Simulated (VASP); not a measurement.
Crystal: HCl.

```
H Cl
1.0
    -2.12537    2.87418    2.17190
     2.12537   -2.87418    2.17190
     2.12537    2.87418   -2.17190
H Cl
1 1
Direct
  0.68652 0.68652 0.00000
  0.98148 0.98148 0.00000
```

The cell comes from a database or a generator and needn't be the stable form of this composition.

```yaml
Program: VASP 6.6.1
Task: relaxation of cell and atoms
Functional: LDA
Potentials_or_basis: VASP PAW LDA potentials, release 64 (H, Cl)
Cutoff: 600 eV
k_mesh: 8 × 8 × 8
Occupations: gaussian, width 0.02 eV
Spin: no spin polarisation
```

At the start: pressure -0.4 GPa; volume 26.53 Å³/atom.

Task: Where does the relaxation end?

Result: Over 58 steps the energy falls by 89.3 meV/atom and the volume is 16.23 Å³/atom (-38.9 %); space group I4mm (No. 107, to 0.05 Å).

The path:
```
step  energy change (eV)  largest force (eV/Å)  pressure (GPa)  volume (Å³)
   1              0.0000                0.3662           -0.36        53.07
   3             -0.0034                0.0851           -0.96        52.91
   5             -0.0320                0.0793           -1.05        48.16
   7             -0.0887                0.1301            2.30        30.08
   9             -0.1059                0.1116            0.66        33.29
  11             -0.0537                1.5583           -2.78        32.25
  13             -0.1112                0.1786            0.07        33.11
  15             -0.1206                0.2539            0.91        30.57
  17             -0.1238                0.1460            2.12        29.99
  19             -0.1305                0.2098            2.38        29.69
  21             -0.1105                0.6863            4.96        27.91
  23             -0.1427                0.1874            2.61        29.02
  25             -0.1473                0.1471            1.67        29.14
  27             -0.1600                0.1294            0.99        30.16
  29             -0.1719                0.0647           -0.38        34.47
  31             -0.1738                0.0095           -0.13        33.17
  33             -0.1747                0.1879           -0.57        33.13
  35             -0.1752                0.1769           -0.54        33.08
  37             -0.1771                0.1262           -0.40        32.89
  39             -0.1785                0.0342           -0.11        32.54
  41             -0.1785                0.0031           -0.04        32.55
  43             -0.1785                0.0003           -0.03        32.55
  45             -0.1785                0.0018           -0.04        32.54
  47             -0.1786                0.0055           -0.03        32.49
  49             -0.1786                0.0200            0.00        32.30
  51             -0.1786                0.0367            0.12        32.34
  53             -0.1786                0.0021            0.02        32.36
  55             -0.1786                0.0012            0.02        32.40
  57             -0.1786                0.0115           -0.04        32.46
  58             -0.1786                0.0002           -0.01        32.45
```

Final structure:
```xyz
2
Lattice="-1.8050 1.8048 2.4903 1.8050 -1.8048 2.4903 1.8050 1.8048 -2.4903" Properties=species:S:1:pos:R:3 pbc="T T T"
H     0.0000    0.0000    3.5016
Cl    0.0000    0.0000    4.8061
```

Caveat: the volume moved by over 15 % at a fixed basis, so the end points are rough.

The LDA cell relaxation behind this (2 atoms in its input) needed 29 min on one MPI rank of Intel Xeon Platinum 8175M (Skylake/Cascade Lake). The command was `mpirun -np 1 vasp_std > vasp.out`. The host was shared with other jobs, which can slow a run.
